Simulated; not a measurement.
**Ga2Pt: a Ga atom hops into a vacancy**

One Ga atom is taken out of a 2×2×2 supercell of Ga2Pt. How high is the barrier for its neighbour Ga8, 2.95 Å away, to move into the hole? The program relaxes both ends, then the band.

Program: an electronic-structure code. Level of theory: DFT PBE, plane waves, PAW, scalar-relativistic, no spin polarisation. These are calculated values, not measurements.

**1. The starting structure**

The cell holds 23 atoms (Ga15Pt8): a = 8.343 Å, b = 8.343 Å, c = 8.343 Å, α = 60.00°, β = 60.00°, γ = 60.00°.

The empty site lies at (7.37, 1.47, 4.38) Å, and Ga8 starts at (4.42, 1.49, 4.42) Å. All atoms were shaken by about 0.02 Å to break the symmetry.

The coordinates stand in the first input below.

**2. The band**

crystal.atoms is the first end and neb.final_atoms the second, which differs in Ga8 alone.

Contents of input.yaml:

```yaml
crystal:
  lattice:
    - [0.0, 5.899646, 5.899646]
    - [5.899646, 0.0, 5.899646]
    - [5.899646, 5.899646, 0.0]
  atoms:
    - { symbol: Pt, position: [-0.00488522, 0.00251564, -0.00027025] }
    - { symbol: Ga, position: [0.12492348, 0.12698401, 0.12669282] }
    - { symbol: Ga, position: [0.37638067, 0.37544621, 0.37161518] }
    - { symbol: Pt, position: [0.00421385, -0.00327463, 0.49889209] }
    - { symbol: Ga, position: [0.12949316, 0.12226762, 0.62191516] }
    - { symbol: Ga, position: [0.3776485, 0.37118941, 0.87555002] }
    - { symbol: Pt, position: [0.00592256, 0.49322996, -0.00249767] }
    - { symbol: Ga, position: [0.12640123, 0.62264848, 0.12620358] }
    - { symbol: Ga, position: [0.37635285, 0.8719195, 0.37698556] }
    - { symbol: Pt, position: [-0.00062187, 0.49701431, 0.50057467] }
    - { symbol: Ga, position: [0.1260752, 0.62382119, 0.62668391] }
    - { symbol: Ga, position: [0.37208732, 0.87993694, 0.8707353] }
    - { symbol: Pt, position: [0.49688343, 0.00066259, 0.00185104] }
    - { symbol: Ga, position: [0.62252037, 0.12801916, 0.12404394] }
    - { symbol: Ga, position: [0.87103278, 0.37260125, 0.37718035] }
    - { symbol: Pt, position: [0.49872983, -0.00403636, 0.50410391] }
    - { symbol: Ga, position: [0.62677384, 0.12633381, 0.62255531] }
    - { symbol: Ga, position: [0.87863837, 0.37526999, 0.87434582] }
    - { symbol: Pt, position: [0.49951888, 0.4980305, 0.00049536] }
    - { symbol: Ga, position: [0.6223589, 0.62834254, 0.12540669] }
    - { symbol: Pt, position: [0.49795529, 0.50358145, 0.49761575] }
    - { symbol: Ga, position: [0.62288049, 0.62439276, 0.62844533] }
    - { symbol: Ga, position: [0.87467552, 0.87878915, 0.87578503] }
kpoints:
  mp_grid: { grid: [2, 2, 2] }
magnetization:
  spin_polarized: false
scf:
  occupations: { method: gaussian, width: 0.1 }
hamiltonian:
  pseudopotentials: { kind: paw }
  xc: pbe
basis:
  ecutwfc: 420
neb:
  images: 5
  relax_end_points: true
  climbing: true
  f_tol: 0.1
  max_iterations: 40
  order_check: false
  final_atoms:
    - { symbol: Pt, position: [-0.00488522, 0.00251564, -0.00027025] }
    - { symbol: Ga, position: [0.12492348, 0.12698401, 0.12669282] }
    - { symbol: Ga, position: [0.37638067, 0.37544621, 0.37161518] }
    - { symbol: Pt, position: [0.00421385, -0.00327463, 0.49889209] }
    - { symbol: Ga, position: [0.12949316, 0.12226762, 0.62191516] }
    - { symbol: Ga, position: [0.3776485, 0.37118941, 0.87555002] }
    - { symbol: Pt, position: [0.00592256, 0.49322996, -0.00249767] }
    - { symbol: Ga, position: [-0.12871834, 0.87102711, 0.37833335] }
    - { symbol: Ga, position: [0.37635285, 0.8719195, 0.37698556] }
    - { symbol: Pt, position: [-0.00062187, 0.49701431, 0.50057467] }
    - { symbol: Ga, position: [0.1260752, 0.62382119, 0.62668391] }
    - { symbol: Ga, position: [0.37208732, 0.87993694, 0.8707353] }
    - { symbol: Pt, position: [0.49688343, 0.00066259, 0.00185104] }
    - { symbol: Ga, position: [0.62252037, 0.12801916, 0.12404394] }
    - { symbol: Ga, position: [0.87103278, 0.37260125, 0.37718035] }
    - { symbol: Pt, position: [0.49872983, -0.00403636, 0.50410391] }
    - { symbol: Ga, position: [0.62677384, 0.12633381, 0.62255531] }
    - { symbol: Ga, position: [0.87863837, 0.37526999, 0.87434582] }
    - { symbol: Pt, position: [0.49951888, 0.4980305, 0.00049536] }
    - { symbol: Ga, position: [0.6223589, 0.62834254, 0.12540669] }
    - { symbol: Pt, position: [0.49795529, 0.50358145, 0.49761575] }
    - { symbol: Ga, position: [0.62288049, 0.62439276, 0.62844533] }
    - { symbol: Ga, position: [0.87467552, 0.87878915, 0.87578503] }
```

Command:

```bash
> dft run input.yaml --threads 4 --pin off --max-ram 8192MiB --backend cpu --events-out ev --progress --plain --runs-dir out
```

The log of the run (excerpt; [...] marks lines left out):

```text
Warning: neb: disabling space-group detection — the band's intermediate images generally break the endpoint symmetry, so no spatial operation reduces the k-mesh or symmetrises the density, except that a semilocal band can use its path's symmetry ahead of convergence; time reversal is [...]
Warning: RAYON_NUM_THREADS=4 ignored (pool sized by the plan → 4); use --threads N
[...]
Pseudopotentials: kind: paw
Pseudopotential: Pt, paw, valence charge 18, recommended cutoff 420 eV (normal), Pt.paw
Pseudopotential: Ga, paw, valence charge 13, recommended cutoff 420 eV (normal), Ga.paw
Functional definition: PBE
[...]
parallel-image band execution: 2 concurrent image workers
NEB image 0
Crystal: 23 atoms, lattice volume = 410.684 Å³
Basis set: ecut = 420 eV, 7991 PW (Γ), exchange–correlation on 120×120×120 points (8 copies of the dense FFT grid, shifted against one another)
Bands: 204, of which v1, the nominal top of the filled ones, is band 170 counted from 1 (169 counted from 0)
Symmetry: 1 space group operations
k-points: 8
[...]
SCF iter   1: F=—  HF=-156941.245195 eV  |F-HF|=—  |Δ(HF+E_count)|=         —  Δρ=4.38e-3  dr2=2.78e-1  ethr=1.77e-3  ⟨swp⟩=5.2  Hψ=5325  notcnv=0  defer=79
[...]
NSCF: frozen V_eff on 8 k-points
NEB image 6
[...]
NSCF: frozen V_eff on 8 k-points
NEB end point (image 0): max|allowed force component| = 7.574e-1 eV/Å (the criterion of neb.relax_end_points is 2.000e-2)
NEB end point (image 6): max|allowed force component| = 5.078e-1 eV/Å (the criterion of neb.relax_end_points is 2.000e-2)
NEB image 0, for its relaxation
[...]
NEB image 0, for its relaxation
[...]
NEB image 0, for its relaxation
[...]
SCF iter   3: F=—  HF=-156941.386373 eV  |F-HF|=—  |Δ(HF+E_count)|=   3.48e-2  Δρ=6.86e-4  dr2=6.11e-3  ethr=4.20e-5  ⟨swp⟩=2.1  Hψ=2609  notcnv=0  defer=225
```

**3. The log goes on**

Output, continued (excerpt; [...] marks lines left out):

```text
SCF iter   4: F=—  HF=-156941.385826 eV  |F-HF|=—  |Δ(HF+E_count)|=   5.47e-4  Δρ=2.94e-4  dr2=1.64e-3  ethr=1.80e-6  ⟨swp⟩=2.0  Hψ=1961  notcnv=0  defer=225
[...]
NEB image 0, for its relaxation
[...]
NEB image 0
[...]
NSCF: frozen V_eff on 8 k-points
NEB end point (image 0): relaxed in 33 SCF iterations, 0.186799 eV lower, largest move of an atom 0.089 Å; not tested for a saddle point
NEB image 6, for its relaxation
[...]
NEB image 6, for its relaxation
[...]
NEB image 6, for its relaxation
[...]
NEB image 6, for its relaxation
[...]
NEB image 6
[...]
NSCF: frozen V_eff on 8 k-points
NEB end point (image 6): relaxed in 33 SCF iterations, 0.155025 eV lower, largest move of an atom 0.101 Å; not tested for a saddle point
NEB image 1
[...]
NEB image 2
[...]
SCF iter   4: F=—  HF=-156940.228988 eV  |F-HF|=—  |Δ(HF+E_count)|=   2.16e-4  Δρ=2.07e-4  dr2=2.86e-4  ethr=7.25e-7  ⟨swp⟩=2.0  Hψ=2719  notcnv=0  defer=204
```

**4. More of the same log**

Output, continued (excerpt; [...] marks lines left out):

```text
SCF iter   5: F=—  HF=-156940.228949 eV  |F-HF|=—  |Δ(HF+E_count)|=   3.93e-5  Δρ=7.66e-5  dr2=4.65e-5  ethr=8.44e-8  ⟨swp⟩=2.0  Hψ=2585  notcnv=0  defer=204
[...]
NEB image 3
[...]
NEB image 4
[...]
NEB image 5
[...]
SCF iter   9: F=-156941.001660 eV  HF=-156941.001660 eV  |F-HF|=7.04e-9  |Δ(HF+E_count)|=   1.59e-8  Δρ=1.56e-6  dr2=1.45e-8  ethr=2.95e-11  ⟨swp⟩=4.0  Hψ=5429  notcnv=0
[...]
NEB iter   1: max|band force component| = 3.141e0 eV/Å  barrier→ = 1.5697 eV  barrier← = 1.5698 eV  Δτ_max = 0.1810 Å  (69 SCF iters)
[...]
NEB iter   4: max|band force component| = 1.070e-1 eV/Å  barrier→ = 0.5959 eV  barrier← = 0.5959 eV  CI = image 3  Δτ_max = 0.0260 Å  (47 SCF iters)
[...]
NEB iter   5: max|band force component| = 2.912e-2 eV/Å  barrier→ = 0.5941 eV  barrier← = 0.5942 eV  CI = image 3  Δτ_max = 0.0000 Å  (39 SCF iters)
SCF converged after 7 iterations
[...]
    - { symbol: Pt, position: [0.49991829074412897, 0.010834823927890341, -0.011240849727823937] }
    - { symbol: Ga, position: [0.6247880295542584, 0.1328578665531358, 0.11722106806359178] }
    - { symbol: Ga, position: [0.8752800734820516, 0.3662499583459971, 0.3828613264034313] }
    - { symbol: Pt, position: [0.5193304371188835, -0.01552118695925242, 0.48498058976237607] }
    - { symbol: Ga, position: [0.6377108176649638, 0.11176269501178937, 0.6122361445379028] }
    - { symbol: Ga, position: [0.8510423444372731, 0.3982079164612947, 0.8986444612298704] }
    - { symbol: Pt, position: [0.48010082017910566, 0.5147766418059161, 0.015288880627403523] }
    - { symbol: Ga, position: [0.614299039808343, 0.6351309005545476, 0.13560754143998566] }
    - { symbol: Pt, position: [0.499912171466238, 0.48828730908413553, 0.5113221841555309] }
    - { symbol: Ga, position: [0.6247829790527406, 0.6167209323195288, 0.6333742614132836] }
    - { symbol: Ga, position: [0.8752838565044752, 0.8823595683783156, 0.8667586308038936] }
```

Wall time 7.5 min (4 threads of Intel Xeon Platinum 8375C at 2.90GHz (Ice Lake), shared host); peak memory 3.4 GiB.

**5. The band, image by image**

Images 0 and 6 are the ends. Energies count from image 0; the path length is the program's own measure over all atoms.

| image | path (Å) | energy (eV) | Ga8 x y z (Å) | band force (eV/Å) |
| --- | --- | --- | --- | --- |
| 0 | 0.000 | 0.0000 | 4.49 1.48 4.42 | - |
| 1 | 0.591 | 0.0623 | 4.78 1.48 4.42 | 0.029 |
| 2 | 1.182 | 0.3468 | 5.31 1.48 4.43 | 0.021 |
| 3* | 1.773 | 0.5941 | 5.90 1.48 4.43 | 0.019 |
| 4 | 2.363 | 0.3466 | 6.49 1.48 4.43 | 0.021 |
| 5 | 2.955 | 0.0622 | 7.02 1.48 4.42 | 0.029 |
| 6 | 3.546 | -0.0001 | 7.31 1.48 4.42 | - |

The star marks the climbing image.

image, energy (eV) and a bar:
```
        0      0.000 
        1      0.062 ###
        2      0.347 ##################
        3      0.594 ##############################
        4      0.347 ##################
        5      0.062 ###
        6      0.000
```

The top of the band by iteration:

| iteration | highest image above image 0 (eV) | largest band force (eV/Å) |
| --- | --- | --- |
| 1 | 1.5697 | 3.141 |
| 2 | 0.7111 | 0.371 |
| 3 | 0.6289 | 0.150 |
| 4 | 0.5959 | 0.107 |
| 5 | 0.5941 | 0.029 |

The band as a trajectory file:

```xyz
23
Lattice="0.000 5.900 5.900 5.900 0.000 5.900 5.900 5.900 0.000" Properties=species:S:1:pos:R:3 pbc="T T T" image=0 dE=0.0000
Pt   -0.036   -0.033    0.031
Ga    1.473    1.476    1.406
Ga    4.422    4.425    4.456
Pt    2.983    2.987    0.034
Ga    4.423    4.428    1.469
Ga    7.372    7.374    4.424
Pt    2.944    0.001    2.950
Ga    4.490    1.476    4.421
Ga    7.339    4.424    7.373
Pt    5.859    2.988    2.909
Ga    7.371    4.356    4.423
Ga   10.324    7.408    7.372
Pt   -0.001    2.947    2.951
Ga    1.474    4.492    4.422
Ga    4.421    7.341    7.373
Pt    2.984    5.863    2.911
Ga    4.353    7.374    4.423
Ga    7.405   10.325    7.371
Pt    2.946    2.947    5.897
Ga    4.422    4.424    7.374
Pt    5.899    5.901    5.898
Ga    7.372    7.375    7.442
Ga   10.323   10.325   10.289
23
Lattice="0.000 5.900 5.900 5.900 0.000 5.900 5.900 5.900 0.000" Properties=species:S:1:pos:R:3 pbc="T T T" image=1 dE=0.0623
Pt   -0.022   -0.138    0.135
Ga    1.477    1.437    1.471
Ga    4.430    4.481    4.401
Pt    2.856    2.955    0.002
Ga    4.253    4.425    1.473
Ga    7.458    7.375    4.422
Pt    3.102    0.042    2.990
Ga    4.779    1.476    4.423
Ga    7.268    4.425    7.372
Pt    5.877    3.088    2.810
Ga    7.376    4.424    4.384
Ga   10.329    7.354    7.428
Pt    0.004    2.904    2.994
Ga    1.477    4.426    4.461
Ga    4.430    7.396    7.316
Pt    2.856    5.895    2.943
Ga    4.302    7.375    4.422
Ga    7.592   10.324    7.372
Pt    3.102    2.908    5.855
Ga    4.499    4.425    7.372
Pt    5.904    5.946    5.851
Ga    7.376    7.413    7.373
Ga   10.329   10.268   10.343
23
Lattice="0.000 5.900 5.900 5.900 0.000 5.900 5.900 5.900 0.000" Properties=species:S:1:pos:R:3 pbc="T T T" image=2 dE=0.3468
Pt    0.006   -0.209    0.205
Ga    1.474    1.429    1.511
Ga    4.422    4.489    4.369
Pt    2.782    2.935   -0.018
Ga    4.164    4.424    1.472
Ga    7.503    7.374    4.422
Pt    3.161    0.061    3.008
Ga    5.310    1.481    4.429
Ga    7.232    4.425    7.372
Pt    5.906    3.157    2.739
Ga    7.373    4.464    4.376
Ga   10.321    7.322    7.436
Pt   -0.011    2.883    3.013
Ga    1.474    4.385    4.467
Ga    4.421    7.426    7.308
Pt    2.783    5.914    2.962
Ga    4.265    7.374    4.422
Ga    7.690   10.323    7.371
Pt    3.163    2.888    5.834
Ga    4.525    4.425    7.372
Pt    5.889    5.966    5.831
Ga    7.374    7.420    7.332
Ga   10.321   10.261   10.373
23
Lattice="0.000 5.900 5.900 5.900 0.000 5.900 5.900 5.900 0.000" Properties=species:S:1:pos:R:3 pbc="T T T" image=3 dE=0.5941
Pt   -0.002   -0.219    0.215
Ga    1.475    1.426    1.519
Ga    4.420    4.471    4.373
Pt    2.768    2.923   -0.030
Ga    4.144    4.423    1.471
Ga    7.523    7.374    4.421
Pt    3.125    0.025    2.972
Ga    5.897    1.484    4.431
Ga    7.248    4.424    7.371
Pt    5.897    3.167    2.728
Ga    7.374    4.471    4.373
Ga   10.320    7.326    7.418
Pt   -0.002    2.883    3.013
Ga    1.475    4.378    4.470
Ga    4.419    7.423    7.325
Pt    2.770    5.925    2.972
Ga    4.271    7.374    4.422
Ga    7.651   10.323    7.370
Pt    3.127    2.923    5.869
Ga    4.547    4.424    7.371
Pt    5.897    5.966    5.830
Ga    7.375    7.423    7.324
Ga   10.319   10.277   10.369
23
Lattice="0.000 5.900 5.900 5.900 0.000 5.900 5.900 5.900 0.000" Properties=species:S:1:pos:R:3 pbc="T T T" image=4 dE=0.3466
Pt   -0.011   -0.209    0.205
Ga    1.473    1.422    1.536
Ga    4.421    4.464    4.375
Pt    2.733    2.888   -0.065
Ga    4.104    4.424    1.471
Ga    7.529    7.374    4.421
Pt    3.111    0.014    2.961
Ga    6.485    1.480    4.428
Ga    7.270    4.424    7.371
Pt    5.889    3.157    2.738
Ga    7.373    4.489    4.369
Ga   10.321    7.328    7.411
Pt    0.006    2.883    3.013
Ga    1.474    4.360    4.473
Ga    4.421    7.420    7.332
Pt    2.734    5.961    3.008
Ga    4.292    7.374    4.421
Ga    7.630   10.323    7.370
Pt    3.113    2.934    5.881
Ga    4.562    4.424    7.371
Pt    5.906    5.966    5.830
Ga    7.374    7.426    7.307
Ga   10.320   10.285   10.366
23
Lattice="0.000 5.900 5.900 5.900 0.000 5.900 5.900 5.900 0.000" Properties=species:S:1:pos:R:3 pbc="T T T" image=5 dE=0.0622
Pt    0.017   -0.138    0.134
Ga    1.465    1.454    1.527
Ga    4.418    4.423    4.383
Pt    2.793    2.907   -0.046
Ga    4.203    4.424    1.472
Ga    7.493    7.374    4.421
Pt    3.039   -0.006    2.941
Ga    7.016    1.475    4.422
Ga    7.295    4.425    7.371
Pt    5.917    3.087    2.808
Ga    7.365    4.480    4.400
Ga   10.318    7.336    7.370
Pt   -0.009    2.903    2.993
Ga    1.465    4.368    4.442
Ga    4.418    7.412    7.372
Pt    2.793    5.942    2.989
Ga    4.336    7.374    4.421
Ga    7.542   10.323    7.370
Pt    3.039    2.954    5.900
Ga    4.526    4.424    7.371
Pt    5.891    5.945    5.850
Ga    7.365    7.395    7.315
Ga   10.318   10.325   10.359
23
Lattice="0.000 5.900 5.900 5.900 0.000 5.900 5.900 5.900 0.000" Properties=species:S:1:pos:R:3 pbc="T T T" image=6 dE=-0.0001
Pt    0.034   -0.036    0.031
Ga    1.473    1.508    1.470
Ga    4.422    4.357    4.421
Pt    2.949    2.949   -0.006
Ga    4.389    4.424    1.471
Ga    7.439    7.373    4.421
Pt    2.910   -0.037    2.910
Ga    7.305    1.475    4.421
Ga    7.373    4.425    7.371
Pt    5.931    2.984    2.911
Ga    7.371    4.423    4.454
Ga   10.324    7.375    7.304
Pt   -0.002    2.949    2.948
Ga    1.474    4.425    4.388
Ga    4.421    7.374    7.438
Pt    2.950    5.902    2.947
Ga    4.423    7.375    4.421
Ga    7.371   10.322    7.370
Pt    2.913    2.983    5.931
Ga    4.456    4.423    7.371
Pt    5.895    5.901    5.895
Ga    7.372    7.341    7.371
Ga   10.322   10.392   10.320
```

**6. Summary of results**

| quantity | value |
| --- | --- |
| relaxation of the ends | 0.187 eV lower, moves up to 0.09 Å; 0.155 eV lower, moves up to 0.10 Å |
| barrier forwards | 0.59 eV |
| barrier backwards | 0.59 eV |
| second end relative to first | 0.000 eV |
| highest image | 3 of 0 to 6, climbing |
| band iterations | 5 |

In words: The top lies 0.59 eV above the first end, or 23 kT at room temperature; with a typical attempt rate of 10^13 per second that is roughly 10^3 events a second. The ends differ by 1 meV at most. The input switches the test of curvatures off, so the top was not shown to be a first-order saddle. In 23 atoms the vacancy feels its images, and neither cell size nor mesh was tested. The k-mesh is coarse.
